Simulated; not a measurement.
Input for the program (plane-wave DFT), ScAs:

```yaml
crystal:
  lattice:
    - [0.0, 2.7411273886, 2.7411273886]
    - [2.7411273886, 0.0, 2.7411273886]
    - [2.7411273886, 2.7411273886, 0.0]
  atoms:
    - { symbol: Sc, position: [0.0, 0.0, 0.0] }
    - { symbol: As, position: [0.5, 0.5, 0.5] }
basis:
  ecutwfc: "18 Ha"
  precision: f64
kpoints:
  mp_grid: { grid: [8, 8, 8] }
hamiltonian:
  xc: pbe
scf:
  occupations: { method: fermi_dirac, width: "600 K" }
  mixing: { beta: 0.91, ndim: 12, preconditioner: ldos }
  initial_density: { chi_scale: 0, normalization: atom }
  max_iter: 58
output:
  forces: true
  stress: true
  eigenvalues: true
```

Command:

```bash
dft run input.yaml --threads 1 --pin off --max-ram 1331MiB --backend cpu --events-out ev --progress --plain --runs-dir out
```

Output, shortened (HF is the Harris–Foulkes energy, dr2 the density residual in eV):

```text
Pseudopotential: Sc, paw, valence charge 11, recommended cutoff 420 eV (normal)
Pseudopotential: As, paw, valence charge 15, recommended cutoff 420 eV (normal)
Crystal: 2 atoms, lattice volume = 41.192 Å³
Basis set: ecut = 489.8049 eV, 965 PW (Γ), exchange–correlation on 60×60×60 points (8 copies of the dense FFT grid, shifted against one another)
Bands: 17, of which v1, the nominal top of the filled ones, is band 13 counted from 1 (12 counted from 0)
Symmetry: 48 space group operations
Space group: Fm-3m (ITA 225), of the structure as read, at distance tolerance 3.5e-5 Å
k-points: 29 of 512
Initial density: superposition of atomic densities
SCF iter   1: HF=-6994.967047 eV  Δρ=4.20e-2  dr2=1.20e0
SCF iter   2: HF=-6995.139892 eV  Δρ=5.42e-2  dr2=1.92e0
SCF iter   3: HF=-6994.708639 eV  Δρ=6.06e-3  dr2=7.56e-3
SCF iter   4: HF=-6994.710644 eV  Δρ=2.29e-3  dr2=2.91e-3
SCF iter   5: HF=-6994.710012 eV  Δρ=5.43e-4  dr2=2.12e-4
SCF iter   6: HF=-6994.709961 eV  Δρ=1.99e-4  dr2=2.64e-5
SCF iter   7: HF=-6994.709955 eV  Δρ=5.74e-5  dr2=2.11e-6
SCF iter   8: F=-6994.709954 eV  HF=-6994.709954 eV  Δρ=1.07e-5  dr2=7.39e-8
SCF 1 converged in 8 iterations: F = -6994.709954 eV  dr2 = 7.39e-8
SCF converged after 8 iterations
Free energy (F): -6994.709954 eV
E sigma→0 (E₀):  -6994.708625 eV
Entropy (-TS):   -0.002658 eV (-1.329 meV/atom)
Fermi energy:    10.917951 eV
--- Forces (eV/Å), atoms counted from 1 ---
  atom   1  Sc    -0.00000000     0.00000000     0.00000000
  atom   2  As     0.00000000     0.00000000     0.00000000
--- Stress (GPa, compression-positive) ---
        0.095097      -0.000000       0.000000
       -0.000000       0.095097       0.000000
       -0.000000      -0.000000       0.095097
  P = ⅓ Tr σ = 0.0951 GPa (0.951 kbar)
```

The inputs are trials, many of them unsound on purpose. Their numbers show the effect of the settings and aren't properties of the material.

Cost: of two timed runs behind this (PBE single point; inputs of 2 atoms), the shorter took 2.6 s of wall time and the longer 3.6 s, on one thread (processor not recorded). The program was a development build.
